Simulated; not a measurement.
Method: DFT PBE, scalar-relativistic, plane waves, PAW. Settings: cutoff 420 eV, Γ-centred meshes spaced at most about 0.3 Å⁻¹, and about 0.25 Å⁻¹ or finer for metals (2π included), Gaussian smearing. No spin polarisation.

Temperature and zero-point effects are left out.

**Question.** Order these relaxed structures of GeSbTe₃ by energy, lowest first, with the energy over the lowest of them.
A.

```
CELL_PARAMETERS angstrom
2.07746 1.19942 10.40057
-2.07746 1.19942 10.40057
0.00000 -2.39885 10.40057
ATOMIC_POSITIONS crystal
Ge 0.59983 0.59983 0.59983
Sb 0.39544 0.39544 0.39544
Te 0.99913 0.99913 0.99913
Te 0.78743 0.78743 0.78743
Te 0.21818 0.21818 0.21818
```

B.

```
CELL_PARAMETERS angstrom
6.18358 0.00000 0.00000
0.00000 6.18358 0.00000
0.00000 0.00000 5.60138
ATOMIC_POSITIONS crystal
Ge 0.00000 0.00000 0.50000
Sb 0.50000 0.50000 0.00000
Te 0.50000 0.00000 0.00000
Te 0.00000 0.50000 0.00000
Te 0.00000 0.00000 0.00000
```

**Answer.** A (0 meV/atom), B (631 meV/atom). Forms: A R3m; B P4/mmm. Counting all near atoms (for each partner element, those within 1.25 times its shortest distance or 1.15 times the sum of covalent radii, where it is the nearest in units of that sum or under 1.3; a slash parts the counts of unlike sites): A has Ge 6, Sb 6, Te 3/6; B has Ge 2, Sb 4, Te 4/6. Origin: A, reached from a Materials Project cell; B, invented.

Weakly bound directions are ill-defined at this level, which has no dispersion term (R3m), and this can change margins and order among such cells. Spin–orbit coupling, which can matter for Sb and Te, is left out. In R3m, P4/mmm an odd number of electrons in the primitive cell allows no gap without spin; a larger cell or a magnetic state could open one. Cells relaxed within their symmetry can be saddle points. Some structure types and database cells were kept out of the candidates from the start, so a known form may be missing.
